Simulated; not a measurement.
## Sr2NCl (R-3m), an elastic constant from a strain scan

Level of theory: DFT r2SCAN, scalar-relativistic, plane waves, PAW. Settings: plane waves to 500 eV, k-mesh 12×12×12 (Γ-centred), Gaussian smearing 0.05 eV. No spin polarisation. Energies are free energies at this smearing, counted from the undisturbed cell; pressure is positive in compression.

The starting cell (as given, not relaxed at this level; it stands at 0.4 GPa, and it needn't be the usual structure):

```
Sr N Cl
1.0
     1.94430    1.12254    6.96590
    -1.94430    1.12254    6.96590
     0.00000   -2.24508    6.96590
Sr N Cl
2 1 1
Direct
  0.23080 0.23080 0.23080
  0.76920 0.76920 0.76920
  0.50000 0.50000 0.50000
  0.00000 0.00000 0.00000
```

The cell is strained by ε times the Voigt pattern (1, -1, 0, 0, 0, 0) (xx, yy, zz, yz, xz, xy; engineering shear) with fractional coordinates fixed. The cell holds 4 atoms in V0 = 91.22 Å³. The stress column is τ = (1/V0) dE/dε, got from the stress tensor σ (compression positive) at each point as −det(1 + εP) σ : P(1 + εP)⁻¹, with P the pattern as a tensor.

```csv
ε,ΔE (meV/atom),τ (GPa)
-0.0200,4.359,-3.092
-0.0100,1.079,-1.524
0.0000,0.000,0.000
0.0050,0.266,0.746
0.0150,2.372,2.207
0.0200,?,?
```

Question: Which combination of elastic constants does this scan measure, and how large is it?

Answer: For small ε, τ = τ0 + Kε with K = pᵀCp, which for this pattern is C11 + C22 − 2 C12 in the Cartesian frame shown. The parabola through τ at ε = -0.0100, 0 and 0.0050 has slope K = 150 GPa at zero. The energies per cell, E = NΔE, of the same two points give K = 2[E(ε₊)/ε₊ − E(ε₋)/ε₋]/[(ε₊ − ε₋)V0] = 151 GPa, in agreement. These are clamped-ion values.

Question: Predict the withheld row at ε = 0.0200 from the harmonic law, and compare.

Answer: ΔE = V0(τ0 ε + Kε²/2)/N = 4.277 meV/atom and τ = 3.01 GPa. The calculation gives 4.199 meV/atom and 2.92 GPa, a miss of 1.8 % of the harmonic energy, so the harmonic law still holds here.

Forces appear on the atoms along this scan, and letting them relax would lower the energy and soften the response.

Timing: 6 of the runs behind this (r2SCAN single point; inputs of 4 atoms) took 47 s to 2 min of wall time each (median 1.9 min), on one thread of Arm Neoverse V1. Launch command: `dft run input.yaml --threads 1 --pin off --max-ram 2560MiB --backend cpu --events-out ev --progress --plain --runs-dir out`. The hosts were shared with other jobs. The program was a development build.
